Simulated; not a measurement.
## NaTiO2: convergence with scf exx energy threshold

Input of the first run (scf exx energy threshold 0.01); the others differ in this setting and in those tied to it:

Contents of input.yaml:

```yaml
crystal:
  lattice:
    - [1.50659145, 0.8698309792, 5.3990454898]
    - [-1.50659145, 0.8698309792, 5.3990454898]
    - [0.0, -1.7396619584, 5.3990454898]
  atoms:
    - { symbol: Ti, position: [0.5, 0.5, 0.5] }
    - { symbol: Na, position: [0.0, 0.0, 0.0] }
    - { symbol: O, position: [0.23619639, 0.23619639, 0.23619639] }
    - { symbol: O, position: [0.76380361, 0.76380361, 0.76380361] }
hamiltonian:
  xc: hse06
  pseudopotentials: { kind: paw }
kpoints:
  mp_grid: { grid: [5, 5, 5] }
scf:
  occupations: { method: fermi_dirac, width: 0.05 }
  exx: { energy_threshold: 0.01 }
output:
  forces: true
  stress: true
  eigenvalues: true
```

Potentials or basis: built-in PAW.

Run with:

```sh
$ dft run input.yaml --threads 2 --pin off --max-ram 5632MiB --backend cpu --events-out ev --progress --plain --runs-dir out
```

The cell comes from a database or a generator and needn't be the stable form of this composition.

Hardware: 2 threads of Arm Neoverse V1, on a shared host.

```tsv
scf exx energy threshold	energy less the tightest run, at zero smearing (meV/atom)	SCF cycles	CPU time (s)	peak memory (GiB)
0.01	0.00	29	50	1.2
0.001	0.00	29	51	1.2
0.0001	0.00	29	50	1.2
1e-05	0.00	29	51	1.2
1e-06	0.00	30	50	1.2
1e-07	0.00	30	50	1.2
```

Against the tightest run, the energy stays within 1 meV/atom from 0.01 on. The tightest run that finished is the yardstick and may itself not be fully converged.

Caveat, for the tightest run too: the k mesh is coarse (spacing up to 0.49 Å⁻¹), so the values aren't converged, least of all with exact exchange; an odd number of electrons without spin polarisation forces a metal; a magnetic or distorted state may lie lower.
